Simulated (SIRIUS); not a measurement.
## ThTe in SIRIUS: convergence with empty bands

The system is ThTe.

```xyz
2
Lattice="3.8380 0.0000 0.0000 0.0000 3.8380 0.0000 0.0000 0.0000 3.8380" Properties=species:S:1:pos:R:3 pbc="T T T"
Th    1.9190    1.9190    1.9190
Te    0.0000    0.0000    0.0000
```

```yaml
Program: SIRIUS 7.10.0
Task: single point
Functional: PBE
Potentials_or_basis: PseudoDojo 0.4.1 PBE standard (scalar relativistic) with in-house norm-conserving actinide files, PBE (scalar relativistic)
Cutoff: 1102 eV
Density_cutoff: 4408 eV
k_mesh: 7 × 7 × 7
Occupations: fermi-dirac, width 0.05 eV
Spin: no spin polarisation
```

These are the settings of the first run; the series varies empty bands, with any setting tied to it.

Hardware: 1 thread of Arm Neoverse V2, on a shared host.

| empty bands | energy less the tightest run, at zero smearing (meV/atom) | SCF cycles | CPU time (s) | peak memory (GiB) |
| --- | --- | --- | --- | --- |
| 1 | 0.00 | 14 | 67 | 0.44 |
| 2 | 0.00 | 16 | 79 | 0.44 |
| 3 | 0.00 | 15 | 81 | 0.44 |
| 4 | 0.00 | 15 | 75 | 0.44 |
| 6 | 0.00 | 15 | 78 | 0.45 |
| 10 | 0.00 | 11 | 64 | 0.45 |
| 16 | 0.00 | 10 | 74 | 0.46 |

Against the tightest run, the energy stays within 1 meV/atom from 1 on. The tightest run that finished is the yardstick and may itself not be fully converged.
